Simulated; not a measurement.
**P vacancy in EuZn2P2**

Level of theory: PBEsol, collinear spin, scalar-relativistic; plane waves to 420 eV (PAW set soft_2), k-mesh 3×3×3.

The relaxed host crystal (no gap at this level of theory):

```
Eu P Zn
1.0
     4.01937    0.00000    0.00000
    -2.00968    3.48087    0.00000
     0.00000    0.00000    6.72329
Eu P Zn
1 2 2
Direct
  0.00000 0.00000 0.00000
  0.66667 0.33333 0.73496
  0.33333 0.66667 0.26504
  0.66667 0.33333 0.36420
  0.33333 0.66667 0.63580
```

Supercell of 20 atoms, rows of the matrix [[0,0,-1],[0,-2,0],[-2,0,0]] times the cell vectors; P vacancy at (0.667, 0.333, 0.735) in fractions of the cell above. Atoms are relaxed at the host's cell, from a start shaken by 0.03 Å near the defect. The cell loses 1 of its 8 P, so this is a heavily defective crystal.

How does the lattice relax around the defect?

Distances from the empty P site (Å), by shell of the perfect crystal:

```csv
shell,perfect crystal,"relaxed, charge 0"
3 Zn,2.41,2.31
1 Zn,2.49,2.13
3 Eu,2.93,2.93
```

| charge | moment of the cell (μB) | gap of the cell on the mesh (eV) |
| --- | --- | --- |
| 0 | 27.71 | 0.00 |

At charge 0 the unpaired electrons sit on atoms with moments (μB): 4 Eu of 6.67.

Formation energy of the neutral defect: 2.71 eV, taking atoms from and to the elements' standard states (no corrections for gases), so it belongs to those chemical potentials alone.

Relaxed cell at charge 0:

```
EuZn2P2 V_P charge 0
1.0
     0.0000    0.0000   -6.7233
     4.0194   -6.9617    0.0000
    -8.0387    0.0000    0.0000
Eu P Zn
4 7 8
Direct
  0.0040 0.9994 0.9998
  0.0040 0.5005 0.9998
  0.0042 0.0000 0.5001
  0.0040 0.5005 0.5010
  0.2729 0.8331 0.1662
  0.2729 0.3340 0.6671
  0.2729 0.8331 0.6672
  0.7367 0.1708 0.3295
  0.7367 0.6587 0.3295
  0.7367 0.1708 0.8415
  0.7443 0.6667 0.8335
  0.5849 0.3334 0.1668
  0.6394 0.8353 0.1705
  0.6393 0.3297 0.6650
  0.6393 0.8353 0.6650
  0.3634 0.1737 0.3266
  0.3635 0.6530 0.3266
  0.3634 0.1737 0.8474
  0.3671 0.6667 0.8334
```

Caveats: 4f shell without a U, which puts 4f levels too near the Fermi level; open f or d shells may hold a state above the lowest; small supercell, so energies and levels can be off by tenths of an eV; one random start near the defect, so other minima are possible.

Wall times, where recorded: PBEsol single point (20 atoms), 17 s; PBEsol cell relaxation (5 atoms), 34 s; PBEsol relaxation (19 atoms), 4.4 min. They ran on 8 threads of Intel Xeon Platinum 8488C (Sapphire Rapids). Launch command: `dft run input.yaml --threads 8 --pin off --max-ram 14336MiB --backend cpu --events-out ev --progress --plain --runs-dir out`. The times give a sense of scale, and aren't a controlled comparison. The machines were shared, and the program was a development build.
